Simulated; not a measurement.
# TiTe: which magnetic state does the SCF reach?, part 2 of 2

Aim: see which self-consistent states TiTe reaches from different starts at one fixed geometry, and which of them is lowest. System: TiTe, its deposited structure (space group P6_3/mmc); the cell holds 4 atoms. Source: COD entry 9008920, which need not be the ambient phase.

DFT PBE, PAW, plane waves, scalar-relativistic. The steps go on from the part before.

**6. Parallel moments scaled by 0.1, plain SCF**

The input, input.yaml:

```yaml
crystal:
  lattice:
    - [3.83399939, 0.0, 0.0]
    - [-1.9169997, 3.32034087, 0.0]
    - [0.0, 0.0, 6.39]
  atoms:
    - { symbol: Ti, position: [0.0, 0.0, 0.0], spin: 0.1 }
    - { symbol: Ti, position: [0.0, 0.0, 0.5], spin: 0.1 }
    - { symbol: Te, position: [0.33333333, 0.66666667, 0.25] }
    - { symbol: Te, position: [0.66666667, 0.33333333, 0.75] }
magnetization:
  spin_polarized: true
hamiltonian:
  xc: pbe
  pseudopotentials: { kind: paw }
basis:
  ecutwfc: 420
kpoints:
  mp_grid: { grid: [7, 7, 4] }
scf:
  occupations: { method: fermi_dirac, width: 0.1 }
  lower_state_search: "off"
output:
  forces: true
  stress: true
```

Output, cut to the lines that bear on the results:

```text
[... 22 lines as in an earlier run ...]
Starting moments: Σ|m| = 0.2 μB on 2 of 4 sites
[... 2 lines as in an earlier run ...]
[...]
SCF iter   1: F=—  HF=-18961.604904 eV  |F-HF|=—  |Δ(HF+E_count)|=         —  Δρ=1.34e-2 (↑1.26e-2 ↓1.34e-2)  dr2=8.41e-1  dr2_m=3.14e-3  M=0.127 μB ∫|m|=0.139 μB  β_m=0.30  ethr=1.49e-3  ⟨swp⟩=1.0  Hψ=8581  notcnv=0
[...]
[... 1 line as in an earlier run ...]
[...]
spin-set hold released at iteration 9 (site moments contracting): the magnetisation degrees of freedom join the quasi-Newton model from the next iteration; the mixer history was flushed
[...]
SCF iter  17: F=-18961.379782 eV  HF=-18961.379782 eV  |F-HF|=7.28e-12  |Δ(HF+E_count)|=  6.51e-10  Δρ=1.77e-7 (↑1.41e-7 ↓1.77e-7)  dr2=5.87e-11  dr2_m=9.37e-12  M=0.000 μB ∫|m|=0.000 μB  ethr=1.00e-12  ⟨swp⟩=1.0  Hψ=4971  notcnv=0
WARN: the starting moments were not kept: the SCF closed with an absolute magnetisation of 3.5e-5 μB, where they sum to 0.2 μB in size (2 sites). That is at most 0.1 of that sum. Measured as dr2_m measures the in/out step, that magnetisation stands 2.4e-10 eV from none, at or under the [...]
SCF converged after 17 iterations
Magnetization: 0.0000 μB (28.0000 up, 28.0000 down)
Absolute magnetization: 0.0000 μB (∫|ρ↑−ρ↓|, with the PAW one-centre terms)
Spin contamination: 0.0000 ħ² per cell (⟨S²⟩ above its minimum at these occupations)
Per-site moments (μB) at R_I (Å): [(1.3183017364067413e-5, 1.1260461758260345), (1.318301736430012e-5, 1.1260461758260345), (-6.938854238782903e-7, 1.1260461758260345), (-6.938854238750069e-7, 1.1260461758260345)]
Free energy (F): -18961.379782 eV
[...]
E sigma→0 (E₀):  -18961.310705 eV
Entropy (-TS):   -0.138155 eV (-34.539 meV/atom)
Fermi energy:    14.781782 eV
[... 26 lines left out: energy terms, forces, stress ...]
```

Wall time 7.1 s (2 threads of an Arm CPU, shared host); peak memory 0.41 GiB.

This is the state of step 2 again (non-magnetic), after 17 iterations.

**7. Moments ++ scaled by 0.65, plain SCF**

Edit input.yaml of step 6 so:

```diff
@@ -6,4 +6,4 @@
   atoms:
-    - { symbol: Ti, position: [0.0, 0.0, 0.0], spin: 0.1 }
-    - { symbol: Ti, position: [0.0, 0.0, 0.5], spin: 0.1 }
+    - { symbol: Ti, position: [0.0, 0.0, 0.0], spin: 0.65 }
+    - { symbol: Ti, position: [0.0, 0.0, 0.5], spin: 0.65 }
     - { symbol: Te, position: [0.33333333, 0.66666667, 0.25] }
```

Output, cut to the lines that bear on the results:

```text
[... 22 lines as in an earlier run ...]
Starting moments: Σ|m| = 1.3 μB on 2 of 4 sites
[... 2 lines as in an earlier run ...]
[...]
SCF iter   1: F=—  HF=-18961.532978 eV  |F-HF|=—  |Δ(HF+E_count)|=         —  Δρ=2.03e-2 (↑1.62e-2 ↓2.03e-2)  dr2=8.71e-1  dr2_m=1.27e-1  M=0.845 μB ∫|m|=0.920 μB  β_m=0.30  ethr=1.55e-3  ⟨swp⟩=1.0  Hψ=8892  notcnv=0
[...]
[... 1 line as in an earlier run ...]
[...]
spin-set hold released at iteration 9 (site moments contracting): the magnetisation degrees of freedom join the quasi-Newton model from the next iteration; the mixer history was flushed
[...]
SCF iter  18: F=-18961.379782 eV  HF=-18961.379782 eV  |F-HF|=5.02e-10  |Δ(HF+E_count)|=  6.55e-10  Δρ=6.10e-7 (↑2.73e-7 ↓6.10e-7)  dr2=7.74e-10  dr2_m=4.67e-11  M=0.000 μB ∫|m|=0.000 μB  ethr=5.38e-12  ⟨swp⟩=1.0  Hψ=4786  notcnv=0
WARN: the starting moments were not kept: the SCF closed with an absolute magnetisation of 8.8e-5 μB, where they sum to 1.3 μB in size (2 sites). That is at most 0.1 of that sum. Measured as dr2_m measures the in/out step, that magnetisation stands 1.5e-9 eV from none, at or under the [...]
SCF converged after 18 iterations
Magnetization: 0.0001 μB (28.0000 up, 28.0000 down)
Absolute magnetization: 0.0001 μB (∫|ρ↑−ρ↓|, with the PAW one-centre terms)
Spin contamination: 0.0000 ħ² per cell (⟨S²⟩ above its minimum at these occupations)
Per-site moments (μB) at R_I (Å): [(3.278671531944438e-5, 1.1260461758260345), (3.278671531969685e-5, 1.1260461758260345), (-1.6259274677521748e-6, 1.1260461758260345), (-1.6259274679472996e-6, 1.1260461758260345)]
Free energy (F): -18961.379782 eV
[...]
E sigma→0 (E₀):  -18961.310705 eV
Entropy (-TS):   -0.138156 eV (-34.539 meV/atom)
Fermi energy:    14.781770 eV
[... 26 lines left out: energy terms, forces, stress ...]
```

It took 8.1 s on 2 threads of an Arm CPU, shared host; peak memory 0.41 GiB.

This is the state of step 2 again (non-magnetic), after 18 iterations.

**8. A moment on one site alone, plain SCF**

Edit input.yaml of step 7 so:

```diff
@@ -6,4 +6,4 @@
   atoms:
-    - { symbol: Ti, position: [0.0, 0.0, 0.0], spin: 0.65 }
-    - { symbol: Ti, position: [0.0, 0.0, 0.5], spin: 0.65 }
+    - { symbol: Ti, position: [0.0, 0.0, 0.0], spin: 1.0 }
+    - { symbol: Ti, position: [0.0, 0.0, 0.5] }
     - { symbol: Te, position: [0.33333333, 0.66666667, 0.25] }
```

Output, cut to the lines that bear on the results:

```text
[... 14 lines as in an earlier run ...]
Magnetic group: BNS 164.85 (UNI 1315), of the structure as read, at distance tolerance 4.3e-5 Å
[... 7 lines as in an earlier run ...]
Starting moments: Σ|m| = 1 μB on 1 of 4 sites
[... 2 lines as in an earlier run ...]
[...]
SCF iter   1: F=—  HF=-18961.513871 eV  |F-HF|=—  |Δ(HF+E_count)|=         —  Δρ=2.20e-2 (↑1.74e-2 ↓2.20e-2)  dr2=8.85e-1  dr2_m=1.69e-1  M=0.648 μB ∫|m|=0.726 μB  β_m=0.30  ethr=1.57e-3  ⟨swp⟩=1.0  Hψ=10389  notcnv=0
[...]
[... 1 line as in an earlier run ...]
[...]
spin-set hold released at iteration 10 (site moments contracting): the magnetisation degrees of freedom join the quasi-Newton model from the next iteration; the mixer history was flushed
[...]
SCF iter  22: F=-18961.379782 eV  HF=-18961.379782 eV  |F-HF|=2.22e-9  |Δ(HF+E_count)|=   1.34e-9  Δρ=5.97e-7 (↑5.97e-7 ↓5.17e-7)  dr2=2.42e-9  dr2_m=2.56e-11  M=0.000 μB ∫|m|=0.000 μB  ethr=2.72e-12  ⟨swp⟩=1.1  Hψ=5567  notcnv=0
WARN: the starting moments were not kept: the SCF closed with an absolute magnetisation of 5.0e-5 μB, where they sum to 1 μB in size (1 site). That is at most 0.1 of that sum. Measured as dr2_m measures the in/out step, that magnetisation stands 5.7e-10 eV from none, at or under the [...]
SCF converged after 22 iterations
Magnetization: 0.0000 μB (28.0000 up, 28.0000 down)
Absolute magnetization: 0.0001 μB (∫|ρ↑−ρ↓|, with the PAW one-centre terms)
Spin contamination: 0.0000 ħ² per cell (⟨S²⟩ above its minimum at these occupations)
Per-site moments (μB) at R_I (Å): [(1.1437379377576597e-5, 1.1260461758260345), (2.4460479105258684e-5, 1.1260461758260345), (-4.088423348630589e-7, 1.1260461758260345), (-4.088423348373401e-7, 1.1260461758260345)]
Free energy (F): -18961.379782 eV
[...]
E sigma→0 (E₀):  -18961.310705 eV
Entropy (-TS):   -0.138155 eV (-34.539 meV/atom)
Fermi energy:    14.781781 eV
[... 26 lines left out: energy terms, forces, stress ...]
```

It took 9.8 s on 2 threads of an Arm CPU, shared host; peak memory 0.44 GiB.

The run ends in the same state as step 2 (non-magnetic); it took 22 iterations.

**9. Parallel moments, Broyden mixing, no switch to direct minimisation**

Edit input.yaml of step 8 so:

```diff
@@ -7,3 +7,3 @@
     - { symbol: Ti, position: [0.0, 0.0, 0.0], spin: 1.0 }
-    - { symbol: Ti, position: [0.0, 0.0, 0.5] }
+    - { symbol: Ti, position: [0.0, 0.0, 0.5], spin: 1.0 }
     - { symbol: Te, position: [0.33333333, 0.66666667, 0.25] }
@@ -22,2 +22,4 @@
   lower_state_search: "off"
+  algorithm: density_mixing
+  mixing: { algorithm: broyden, beta: 0.3 }
 output:
```

Output, cut to the lines that bear on the results:

```text
[... 22 lines as in an earlier run ...]
Starting moments: Σ|m| = 2 μB on 2 of 4 sites
[... 3 lines as in an earlier run ...]
SCF iter   1: F=—  HF=-18961.434007 eV  |F-HF|=—  |Δ(HF+E_count)|=         —  Δρ=2.67e-2 (↑2.06e-2 ↓2.67e-2)  dr2=9.15e-1  dr2_m=2.96e-1  M=1.314 μB ∫|m|=1.427 μB  β_m=0.30  ethr=1.62e-3  ⟨swp⟩=1.0  Hψ=8874  notcnv=0
[...]
[... 1 line as in an earlier run ...]
[...]
spin-set hold released at iteration 9 (site moments contracting): the magnetisation degrees of freedom join the quasi-Newton model from the next iteration; the mixer history was flushed
[...]
SCF iter  25: F=-18961.379782 eV  HF=-18961.379782 eV  |F-HF|=3.17e-10  |Δ(HF+E_count)|=   1.53e-8  Δρ=1.78e-7 (↑1.02e-7 ↓1.78e-7)  dr2=1.12e-11  dr2_m=1.29e-11  M=0.000 μB ∫|m|=0.000 μB  ethr=1.00e-12  ⟨swp⟩=1.0  Hψ=5440  notcnv=0
WARN: the starting moments were not kept: the SCF closed with an absolute magnetisation of 1.3e-4 μB, where they sum to 2 μB in size (2 sites). That is at most 0.1 of that sum. Measured as dr2_m measures the in/out step, that magnetisation stands 3.8e-9 eV from none, at or under the [...]
this state was not tested for a lower state beside it, because the mixer in use, unlike msr1, does not test its closes by its own steps (another_mixer; see scf.mixing.algorithm and scf.lower_state_search)
SCF converged after 25 iterations
Magnetization: 0.0001 μB (28.0001 up, 27.9999 down)
Absolute magnetization: 0.0001 μB (∫|ρ↑−ρ↓|, with the PAW one-centre terms)
Spin contamination: 0.0000 ħ² per cell (⟨S²⟩ above its minimum at these occupations)
Per-site moments (μB) at R_I (Å): [(5.0982918079529704e-5, 1.1260461758260345), (5.098291807966586e-5, 1.1260461758260345), (-1.5902181211866103e-6, 1.1260461758260345), (-1.5902181211411824e-6, 1.1260461758260345)]
Free energy (F): -18961.379782 eV
[...]
E sigma→0 (E₀):  -18961.310705 eV
Entropy (-TS):   -0.138155 eV (-34.539 meV/atom)
Fermi energy:    14.781781 eV
[... 26 lines left out: energy terms, forces, stress ...]
```

It took 11 s on 2 threads of an Arm CPU, shared host; peak memory 0.41 GiB.

Nothing new: the 25 iterations lead to the state found in step 2 (non-magnetic).

**10. All ends together**

```tsv
step	iterations	state	moments of Ti1 Ti2 (μB)	total (μB)	gap (eV)	pressure (GPa)	above lowest (meV/atom)
2	19	1	0.00 0.00	0.00	none	8.8	0.0
3	19	1	0.00 0.00	0.00	none	8.8	0.0
4	6	1	0.00 0.00	0.00	none	8.8	0.0
5	15	1	0.00 0.00	0.00	none	8.8	0.0
6	17	1	0.00 0.00	0.00	none	8.8	0.0
7	18	1	0.00 0.00	0.00	none	8.8	0.0
8	22	1	0.00 0.00	0.00	none	8.8	0.0
9	25	1	0.00 0.00	0.00	none	8.8	0.0
```

States are numbered from the lowest. Starts by step: 2 parallel moments, plain SCF; 3 opposed moments +-, plain SCF; 4 no spin polarisation; 5 spin on, no moments given (the program may seed its own), plain SCF; 6 parallel moments scaled by 0.1, plain SCF; 7 moments ++ scaled by 0.65, plain SCF; 8 a moment on one site alone, plain SCF; 9 parallel moments, Broyden mixing, no switch to direct minimisation.

The 8 runs of this session took 61 s in all, from 2 s to 11 s each.

Decimal logarithm of the largest residual (eV) by iteration, counted through all cycles of a run (7 of the 8 runs):

```tsv
iteration	step 2	step 3	step 4	step 5	step 6	step 7	step 8
1	0.0	-0.1	-2.3	0.9	-0.1	-0.1	-0.1
2	-0.3	-0.4	-2.8	0.2	-0.4	-0.4	-0.3
3	-0.9	-0.8	-4.3	0.4	-1.3	-1.2	-0.7
4	-1.1	-1.0	-4.9	-0.3	-2.1	-1.4	-1.3
5	-1.3	-1.2	-5.9	-0.7	-2.4	-1.6	-1.5
7	-1.6	-1.5	-	-2.0	-3.6	-1.9	-1.8
9	-1.9	-1.8	-	-2.9	-3.9	-2.2	-2.1
11	-2.4	-2.5	-	-4.9	-4.5	-2.8	-2.4
12	-3.4	-2.3	-	-5.2	-5.3	-3.7	-2.2
14	-5.0	-5.1	-	-6.5	-7.1	-5.5	-3.9
16	-6.7	-6.5	-	-	-9.3	-7.4	-4.6
18	-8.4	-9.4	-	-	-	-9.1	-5.6
20	-	-	-	-	-	-	-6.2
22	-	-	-	-	-	-	-8.6
```

**11. Outcome**

This closing draws on all 2 parts.

```
                      quantity                    value
               distinct states  1 from 8 converged runs
lowest state from plain starts             non-magnetic
                  total moment         0.00 μB per cell
             gap on the k-mesh                     none
                      pressure                  8.8 GPa
                 largest force               0.000 eV/Å
```

What this shows: Distinct end states: 1, from 8 converged runs. Spin polarisation gains nothing here: every starting moment dies out. The search isn't exhaustive: larger magnetic cells and non-collinear orders weren't tried.
